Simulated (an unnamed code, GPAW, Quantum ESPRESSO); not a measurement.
## TiMo: 3 runs at one level of theory

```
Mo Ti
1.0
     1.59357   -2.36042    0.00000
     1.59357    2.36042    0.00000
     0.00000    0.00000    4.25072
Mo Ti
1 1
Direct
  0.00000 0.00000 0.00000
  0.50000 0.50000 0.50000
```

The cell comes from a database or a generator and needn't be the stable form of this composition.

Alike in all runs: task single point; functional PBEsol; k mesh 10 × 10 × 6; occupations fermi-dirac, width 0.05 eV; no spin polarisation; no spin-orbit coupling. Pressure is positive in compression and, in plane waves, holds the error of the finite cutoff.

```
                           program and potentials  plane-wave cutoff (eV)  notes  band gap (eV)  pressure (GPa)
                Quantum ESPRESSO, GBRV 1.5 PBEsol                     612      -         no gap           -6.98
GPAW, PAW data sets generated for this functional                     600      -         no gap           -6.77
  unnamed, all-electron LAPW, scalar-relativistic                       -      -         no gap           -6.62
```

None finds a gap. The pressure spans -6.98 (Quantum ESPRESSO, GBRV 1.5 PBEsol) to -6.62 GPa (unnamed code, all-electron LAPW, scalar-relativistic), with all-electron results at -6.62.

Differences between rows come from potentials, basis sets and numerical settings, since the functional is the same but for its coding. Runs on potential files found faulty are left out.

Wall time with 2 atoms in the input: PBEsol single point in the unnamed code, 26 s on one thread of AMD EPYC 7R43 (Zen 3). The hosts were shared, and the unnamed code was a development build. The version of Quantum ESPRESSO was 7.5.
